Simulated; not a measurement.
The system is TlCu2S2 (Thalcusite).

```
CELL_PARAMETERS angstrom
-1.88855 1.88855 6.68955
1.88855 -1.88855 6.68955
1.88855 1.88855 -6.68955
ATOMIC_POSITIONS crystal
Tl 0.00000 0.00000 0.00000
Cu 0.25000 0.75000 0.50000
Cu 0.75000 0.25000 0.50000
S 0.64000 0.64000 0.00000
S 0.36000 0.36000 0.00000
```

| Item | Value |
| --- | --- |
| Program | unnamed code |
| Task | relaxation of cell and atoms |
| Functional | PBEsol |
| Potentials or basis | built-in PAW |
| Cutoff | 420 eV (not typed: the program's choice for these potentials) |
| k mesh | 7 × 7 × 7 |
| Occupations | fermi-dirac, width 0.05 eV |
| Spin | no spin polarisation |

At the start: volume 19.09 Å³/atom.

**Question.** How do energy, volume and symmetry change on relaxing?

**Answer.** It ends after 6 steps and the volume is 18.31 Å³/atom (-4.1 %); space group I4/mmm (No. 139, to 0.05 Å).

Step by step:
| step | energy change (eV) | largest force (eV/Å) | volume (Å³) |
| --- | --- | --- | --- |
| 1 | 0.0000 | 0.9622 | 95.44 |
| 2 | -0.1073 | 0.5108 | 93.29 |
| 3 | -0.1407 | 0.1114 | 91.28 |
| 4 | -0.1421 | 0.0129 | 91.59 |
| 5 | -0.1422 | 0.0020 | 91.56 |
| 6 | -0.1409 | 0.0018 | 91.56 |

Final structure:
```
Tl Cu S
1.0
    -1.84683    1.84683    6.71094
     1.84683   -1.84683    6.71094
     1.84683    1.84683   -6.71094
Tl Cu S
1 2 2
Cartesian
  0.0000 0.0000 0.0000
  1.8468 0.0000 3.3555
  0.0000 1.8468 3.3555
  0.0000 0.0000 8.6660
  0.0000 0.0000 4.7559
```

Caveat: the plane-wave basis is chosen anew once the cell has moved, so the energies of steps on either side of that aren't comparable; the run has no spin polarisation; the PAW data sets come from PBE, with cores solved anew for the run's functional, which leaves a small shift of forces and pressure.

The PBEsol cell relaxation behind this (5 atoms in its input) took 21 s on 2 threads of Arm Neoverse V2, with a peak memory of 0.46 GiB. Launch command: `dft run input.yaml --threads 2 --pin off --max-ram 5632MiB --backend cpu --events-out ev --progress --plain --runs-dir out`. The host was shared with other jobs. The program was a development build.
